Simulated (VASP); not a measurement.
# NbGa3 (I4/mmm) in VASP: further runs, part 2 of 2

VASP 6.6.1.

## 3. Single point, PBEsol

The input, INCAR:

```
PREC = Accurate
ENCUT = 520
EDIFF = 1E-7
ISMEAR = 0
SIGMA = 0.1
LREAL = F
LASPH = T
NELM = 60
ALGO = Normal
ISIF = 2
LWAVE = F
LCHARG = F
GGA = PS
```

The input, KPOINTS:

```
Automatic mesh
0
Gamma
  16 16 16
```

The input, POSCAR:

```
NbGa3
1.0
   -1.8965000000      1.8965000000      4.3524500000
    1.8965000000     -1.8965000000      4.3524500000
    1.8965000000      1.8965000000     -4.3524500000
Nb Ga
1 3
Direct
    0.0000000000      0.0000000000      0.0000000000
    0.5000000000      0.5000000000      0.0000000000
    0.7500000000      0.2500000000      0.5000000000
    0.2500000000      0.7500000000      0.5000000000
```

Potentials or basis: VASP PAW PBE potentials, release 64 (Nb_sv, Ga_d).

Started as:

```bash
$ cat potpaw_PBE.64/Nb_sv/POTCAR potpaw_PBE.64/Ga_d/POTCAR > POTCAR
$ mpirun -np 1 vasp_std > vasp.out
```

OUTCAR:

```text
PREC = Accurate
   ENCUT = 520
   EDIFF = 1E-7
   ISMEAR = 0
   LREAL = F
   LASPH = T
   NELM = 60
   ISIF = 2
   GGA = PS

 ion  position               nearest neighbor table
   1  0.000  0.000  0.000-   2 2.68   2 2.68   2 2.68   2 2.68   4 2.89   3 2.89   4 2.89   4 2.89
                             3 2.89   3 2.89   4 2.89   3 2.89
   2  0.500  0.500  0.000-   1 2.68   1 2.68   1 2.68   1 2.68   4 2.89   3 2.89   4 2.89   3 2.89
                             4 2.89   4 2.89   3 2.89   3 2.89
   3  0.750  0.250  0.500-   4 2.68   4 2.68   4 2.68   4 2.68   2 2.89   1 2.89   2 2.89   1 2.89
                             2 2.89   2 2.89   1 2.89   1 2.89
   4  0.250  0.750  0.500-   3 2.68   3 2.68   3 2.68   3 2.68   2 2.89   1 2.89   2 2.89   2 2.89
                             1 2.89   1 2.89   2 2.89   1 2.89

  LATTYP: Found a body centered tetragonal cell.
 ALAT       =     3.7930000000
 C/A-ratio  =     2.2949907725

  Lattice vectors:

 A1 = (  -1.8965000000,   1.8965000000,   4.3524500000)
 A2 = (   1.8965000000,  -1.8965000000,   4.3524500000)
 A3 = (   1.8965000000,   1.8965000000,  -4.3524500000)

Analysis of symmetry for initial positions (statically):
=====================================================================
 Subroutine PRICEL returns:
 Original cell was already a primitive cell.

 Routine SETGRP: Setting up the symmetry group for a
 body centered tetragonal supercell.

 Subroutine GETGRP returns: Found 16 space group operations
 (whereof 16 operations were pure point group operations)
 out of a pool of 16 trial point group operations.

The static configuration has the point symmetry D_4h.

Analysis of symmetry for dynamics (positions and initial velocities):
=====================================================================
 Subroutine PRICEL returns:
 Original cell was already a primitive cell.

 Routine SETGRP: Setting up the symmetry group for a
 body centered tetragonal supercell.

 Subroutine GETGRP returns: Found 16 space group operations
 (whereof 16 operations were pure point group operations)
 out of a pool of 16 trial point group operations.

The dynamic configuration has the point symmetry D_4h.

 Subroutine INISYM returns: Found 16 space group operations
 (whereof 16 operations are pure point group operations),
 and found     1 'primitive' translations

----------------------------------------------------------------------------------------

                                     Primitive cell

  volume of cell :      62.6180

  direct lattice vectors                    reciprocal lattice vectors
    -1.896500000  1.896500000  4.352450000     0.000000000  0.263643554  0.114877827
     1.896500000 -1.896500000  4.352450000     0.263643554  0.000000000  0.114877827
     1.896500000  1.896500000 -4.352450000     0.263643554  0.263643554  0.000000000

  length of vectors
     5.112459829  5.112459829  5.112459829     0.287584490  0.287584490  0.372848290

  position of ions in fractional coordinates (direct lattice)
     0.000000000  0.000000000  0.000000000
     0.500000000  0.500000000  0.000000000
     0.750000000  0.250000000  0.500000000
     0.250000000  0.750000000  0.500000000

  ion indices of the primitive-cell ions
   primitive index   ion index
                 1           1
                 2           2
                 3           3
                 4           4

[... 30 lines left out ...]
  0.125000 -0.000000  0.000000      8.000000
  0.187500 -0.000000  0.000000      8.000000
  0.250000 -0.000000  0.000000      8.000000
  0.312500 -0.000000  0.000000      8.000000
[... 16 lines left out ...]
 -0.125000  0.062500 -0.000000     16.000000
 -0.062500  0.062500  0.000000      4.000000
 [... further k-points ...]
   k-points           NKPTS =    349   k-points in BZ     NKDIM =    349   number of bands    NBANDS=     31
   number of dos      NEDOS =    301   number of ions     NIONS =      4
   total plane-waves  NPLWV =  64000
   dimension x,y,z NGX =    40 NGY =   40 NGZ =   40
   dimension x,y,z NGXF=    80 NGYF=   80 NGZF=   80
   ions per type =               1   3
   NGX,Y,Z   is equivalent  to a cutoff of  13.01, 13.01, 13.01 a.u.
   NGXF,Y,Z  is equivalent  to a cutoff of  26.01, 26.01, 26.01 a.u.
 SYSTEM =  unknown system
   PREC   = accura    normal or accurate (medium, high low for compatibility)
   ISTART =      0    job   : 0-new  1-cont  2-samecut
   ICHARG =      2    charge: 1-file 2-atom 10-const
   ISPIN  =      1    spin polarized calculation?
   LNONCOLLINEAR =      F non collinear calculations
   LSORBIT =      F    spin-orbit coupling
   LASPH  =      T    aspherical Exc in radial PAW
   ENCUT  =  520.0 eV  38.22 Ry    6.18 a.u.   9.51  9.51  9.51*2*pi/ulx,y,z
   NELM   =     60;   NELMIN=  2; NELMDL= -5     # of ELM steps
   EDIFF  = 0.1E-06   stopping-criterion for ELM
   LREAL  =      F    real-space projection
   EDIFFG = 0.1E-05   stopping-criterion for IOM
   NSW    =      0    number of steps for IOM
   IBRION =     -1    ionic relax: 0-MD 1-quasi-New 2-CG
   NFREE  =      0    steps in history (QN), initial steepest desc. (CG)
   ISIF   =      2    stress and relaxation
   ISYM   =      2    0-nonsym 1-usesym 2-fastsym
   POTIM  = 0.5000    time-step for ionic-motion
   TEBEG  =    0.0;   TEEND  =   0.0 temperature during run
   PSTRESS=    0.0 pullay stress
   NELECT =      52.0000    total number of electrons
   NUPDOWN=      -1.0000    fix difference up-down
   EMIN   =  10.00;   EMAX   =-10.00  energy-range for DOS
   EFERMI =   0.00;   METHOD = LEGACY
   ISMEAR =     0;   SIGMA  =   0.10  broadening in eV -4-tet -1-fermi 0-gaus
   EFERMI_NEDOS =   21; number of points for ismear=-14 and -15
   IALGO  =     38    algorithm
   IMIX   =      4    mixing-type and parameters
     AMIX     =   0.40;   BMIX     =  1.00
     AMIX_MAG =   1.60;   BMIX_MAG =  1.00
  volume/ion in A,a.u.               =      15.65       105.64
  Fermi-wavevector in a.u.,A,eV,Ry     =   1.538779  2.907870 32.216411  2.367839
  Thomas-Fermi vector in A             =   2.645099
   LORBIT       =      0    0 simple, 1 ext, 2 COOP (PROOUT), +10 PAW based schemes
   GGA     = PS    functional components
   LHFCALC =     F    Hartree Fock is set to
   AEXX    =    0.0000 exact exchange contribution
   IVDW    =     0    specifies the selected vdW correction
   LEPSILON=     F    determine dielectric tensor
   LRPA    =     F    only Hartree local field effects (RPA)
 non-spin polarized calculation
 Gauss-broadening in eV      SIGMA  =   0.10
  energy-cutoff  :      520.00
  volume of cell :       62.62
 maximum number of plane-waves:      1702
 NGX is ok and might be reduce to    40
   NGX = 19   NGY = 19   NGZ = 19

 number of electron      51.9999986 magnetization

 Free energy of the ion-electron system (eV)
  ---------------------------------------------------
  ext. energy  EPLUGINS =         0.00000000
  ---------------------------------------------------
  free energy    TOTEN  =       -22.45189813 eV

  energy without entropy =      -22.44836905  energy(sigma->0) =      -22.45013359

 E-fermi :   9.0830     XC(G=0): -12.4695

 val. band max:        9.0802829774   @ k =  -0.3750   0.4375   0.3750
 cond. band min:       9.0840488994   @ k =  -0.4375   0.4375   0.3750
 fundamental gap:      0.0037659220
 Fermi energy:         9.0830224718

 k-point     1 :       0.0000    0.0000    0.0000
  band No.  band energies     occupation
      1     -45.9172      2.00000
      2     -22.1105      2.00000
      3     -22.1105      2.00000
      4     -21.9432      2.00000
      5      -6.3919      2.00000
      6      -6.2784      2.00000
[... 805 lines left out ...]
     30      11.9132      0.00000
     31      12.7176      0.00000

 [... further k-points ...]

------------------------ aborting loop because EDIFF is reached ----------------------------------------

  FORCE on cell =-STRESS in cart. coord.  units (eV):
  Direction    XX          YY          ZZ          XY          YZ          ZX
  --------------------------------------------------------------------------------------
  -------------------------------------------------------------------------------------
  Total       -0.7677649     -0.7677649     -0.5253456      0.0000000      0.0000000      0.0000000
  in kB      -19.6444264    -19.6444264    -13.4417617      0.0000000      0.0000000      0.0000000
  external PRESSURE =     -17.5768715 kB  Pullay stress =       0.0000000 kB

 VOLUME and BASIS-vectors are now :
 -----------------------------------------------------------------------------
  energy-cutoff  :      520.00
  volume of cell :       62.62
      direct lattice vectors                 reciprocal lattice vectors
    -1.896500000  1.896500000  4.352450000     0.000000000  0.263643554  0.114877827
     1.896500000 -1.896500000  4.352450000     0.263643554  0.000000000  0.114877827
     1.896500000  1.896500000 -4.352450000     0.263643554  0.263643554  0.000000000

 POSITION                                       TOTAL-FORCE (eV/Angst)
 -----------------------------------------------------------------------------------
      0.00000      0.00000      0.00000        -0.000000      0.000000     -0.000000
      0.00000      0.00000      4.35245        -0.000000      0.000000     -0.000000
     -0.00000      1.89650      2.17623        -0.000000     -0.000000      0.000000
      1.89650     -0.00000      2.17623         0.000000      0.000000     -0.000000
 -----------------------------------------------------------------------------------
    total drift:                               -0.000000     -0.000000      0.000000

  FREE ENERGIE OF THE ION-ELECTRON SYSTEM (eV)
  ---------------------------------------------------
  free  energy   TOTEN  =       -22.4518981325 eV

  energy  without entropy=      -22.4483690542  energy(sigma->0) =      -22.45013359
```

stdout:

```text
POSCAR found type information on POSCAR NbGa
 POSCAR found :  2 types and       4 ions
 scaLAPACK will be used
 -----------------------------------------------------------------------------
|                                                                             |
|                                                                             |
|     You enforced a specific xc type in the INCAR file but a different       |
|     I HOPE YOU KNOW WHAT YOU ARE DOING!                                     |
|                                                                             |
 -----------------------------------------------------------------------------

 LDA part: xc-table for (Slater+PW92), standard interpolation
 POSCAR, INCAR and KPOINTS ok, starting setup
 FFT: planning ... GRIDC
 FFT: planning ... GRID_SOFT
 FFT: planning ... GRID
 WAVECAR not read
 entering main loop
```

Run time: 7.6 min. Hardware: 1 thread of Intel Xeon 6975P-C (Granite Rapids), shared host; peak memory 0.68 GiB.

What came out:

* Free energy: -22.4519 eV
* Pressure: -1.8 GPa
* Band gap on the k mesh: none (metal or under the smearing width)

Caveat: the PAW data sets were made with another functional, which shifts forces and pressure a little.

## 4. Single point, PBEsol

INCAR is that of step 3.

The input, KPOINTS:

```
Automatic mesh
0
Gamma
  20 20 20
```

POSCAR is that of step 3.

Potentials or basis: VASP PAW PBE potentials, release 64 (Nb_sv, Ga_d).

Started as:

```bash
$ cat potpaw_PBE.64/Nb_sv/POTCAR potpaw_PBE.64/Ga_d/POTCAR > POTCAR
$ mpirun -np 1 vasp_std > vasp.out
```

OUTCAR:

```text
PREC = Accurate
   ENCUT = 520
   EDIFF = 1E-7
   ISMEAR = 0
   LREAL = F
   LASPH = T
   NELM = 60
   ISIF = 2
   GGA = PS

 ion  position               nearest neighbor table
   1  0.000  0.000  0.000-   2 2.68   2 2.68   2 2.68   2 2.68   4 2.89   3 2.89   4 2.89   4 2.89
                             3 2.89   3 2.89   4 2.89   3 2.89
   2  0.500  0.500  0.000-   1 2.68   1 2.68   1 2.68   1 2.68   4 2.89   3 2.89   4 2.89   3 2.89
                             4 2.89   4 2.89   3 2.89   3 2.89
   3  0.750  0.250  0.500-   4 2.68   4 2.68   4 2.68   4 2.68   2 2.89   1 2.89   2 2.89   1 2.89
                             2 2.89   2 2.89   1 2.89   1 2.89
   4  0.250  0.750  0.500-   3 2.68   3 2.68   3 2.68   3 2.68   2 2.89   1 2.89   2 2.89   2 2.89
                             1 2.89   1 2.89   2 2.89   1 2.89

  LATTYP: Found a body centered tetragonal cell.
 ALAT       =     3.7930000000
 C/A-ratio  =     2.2949907725

  Lattice vectors:

 A1 = (  -1.8965000000,   1.8965000000,   4.3524500000)
 A2 = (   1.8965000000,  -1.8965000000,   4.3524500000)
 A3 = (   1.8965000000,   1.8965000000,  -4.3524500000)

Analysis of symmetry for initial positions (statically):
=====================================================================
[... 182 lines left out ...]
 fundamental gap:      0.0136718898
 Fermi energy:         9.0777131371

 k-point     1 :       0.0000    0.0000    0.0000
  band No.  band energies     occupation
      1     -45.9180      2.00000
      2     -22.1109      2.00000
      3     -22.1109      2.00000
      4     -21.9445      2.00000
      5      -6.3916      2.00000
      6      -6.2781      2.00000
[... 805 lines left out ...]
     30      12.2624      0.00000
     31      12.5026      0.00000

 [... further k-points ...]

------------------------ aborting loop because EDIFF is reached ----------------------------------------

  FORCE on cell =-STRESS in cart. coord.  units (eV):
  Direction    XX          YY          ZZ          XY          YZ          ZX
  --------------------------------------------------------------------------------------
  -------------------------------------------------------------------------------------
  Total       -0.7629602     -0.7629602     -0.5303248      0.0000000      0.0000000      0.0000000
  in kB      -19.5214917    -19.5214917    -13.5691614      0.0000000      0.0000000      0.0000000
  external PRESSURE =     -17.5373816 kB  Pullay stress =       0.0000000 kB

 VOLUME and BASIS-vectors are now :
 -----------------------------------------------------------------------------
  energy-cutoff  :      520.00
  volume of cell :       62.62
      direct lattice vectors                 reciprocal lattice vectors
    -1.896500000  1.896500000  4.352450000     0.000000000  0.263643554  0.114877827
     1.896500000 -1.896500000  4.352450000     0.263643554  0.000000000  0.114877827
     1.896500000  1.896500000 -4.352450000     0.263643554  0.263643554  0.000000000

 POSITION                                       TOTAL-FORCE (eV/Angst)
 -----------------------------------------------------------------------------------
      0.00000      0.00000      0.00000         0.000000     -0.000000     -0.000000
      0.00000      0.00000      4.35245         0.000000     -0.000000     -0.000000
     -0.00000      1.89650      2.17623        -0.000000      0.000000     -0.000000
      1.89650     -0.00000      2.17623         0.000000     -0.000000      0.000000
 -----------------------------------------------------------------------------------
    total drift:                               -0.000000     -0.000000      0.000000

  FREE ENERGIE OF THE ION-ELECTRON SYSTEM (eV)
  ---------------------------------------------------
  free  energy   TOTEN  =       -22.4520340468 eV

  energy  without entropy=      -22.4485791716  energy(sigma->0) =      -22.45030661
```

It took 15 min on 1 thread of Intel Xeon 6975P-C (Granite Rapids), shared host; peak memory 1.1 GiB.

Results:

```yaml
Free_energy: -22.4520 eV
Pressure: -1.8 GPa
Band_gap_on_the_k_mesh: none (metal or under the smearing width)
```

Caveat: the PAW data sets were made with another functional, which shifts forces and pressure a little.

## 5. Single point, PBEsol

Changes to INCAR since step 4:

```diff
@@ -1,3 +1,3 @@
 PREC = Accurate
-ENCUT = 520
+ENCUT = 200
 EDIFF = 1E-7
```

The input, KPOINTS:

```
Automatic mesh
0
Gamma
  12 12 12
```

POSCAR is that of step 4.

Started as:

```bash
$ cat potpaw_PBE.64/Nb_sv/POTCAR potpaw_PBE.64/Ga_d/POTCAR > POTCAR
$ mpirun -np 1 vasp_std > vasp.out
```

Run time: 41 s. Hardware: 1 thread of Intel Xeon 6975P-C (Granite Rapids), shared host; peak memory 0.19 GiB.

The run converged, but a check on its numbers failed (symmetry, net force, bounds or a known fault of this set-up), so they aren't taken as properties of the crystal.

Caveat: the cutoff lies under the usual one of these potentials, so the numbers hold a large basis-set error; the pressure on the cell as given is tens of GPa; the PAW data sets were made with another functional, which shifts forces and pressure a little.

## 6. Single point, PBEsol

Changes to INCAR since step 5:

```diff
@@ -1,3 +1,3 @@
 PREC = Accurate
-ENCUT = 200
+ENCUT = 250
 EDIFF = 1E-7
```

KPOINTS is that of step 5.

POSCAR is that of step 5.

Potentials or basis: VASP PAW PBE potentials, release 64 (Nb_sv, Ga_d).

Started as:

```bash
$ cat potpaw_PBE.64/Nb_sv/POTCAR potpaw_PBE.64/Ga_d/POTCAR > POTCAR
$ mpirun -np 1 vasp_std > vasp.out
```

It took 83 s on 1 thread of Intel Xeon 6975P-C (Granite Rapids), shared host; peak memory 0.22 GiB.

The run converged, but a check on its numbers failed (symmetry, net force, bounds or a known fault of this set-up), so they aren't taken as properties of the crystal.

Caveat: the cutoff lies under the usual one of these potentials, so the numbers hold a large basis-set error; the PAW data sets were made with another functional, which shifts forces and pressure a little.

## 7. Summary

```tsv
k mesh	gap on the mesh (eV)	pressure (GPa)
12 × 12 × 12	none	-1.7
16 × 16 × 16	none	-1.8
20 × 20 × 20	none	-1.8
```

Alike in all rows: task single point; level PBEsol; potentials or basis VASP PAW PBE potentials, release 64 (Nb_sv, Ga_d); no spin polarisation; cell as given; cutoff (eV) 520; smearing gaussian 0.1 eV.

Every run on the cell as given and a fine mesh finds a metal.

Caveats: the PAW data sets were made with another functional, which shifts forces and pressure a little.

Total energies depend on the potentials used, so only differences within one code and one set of settings carry meaning.
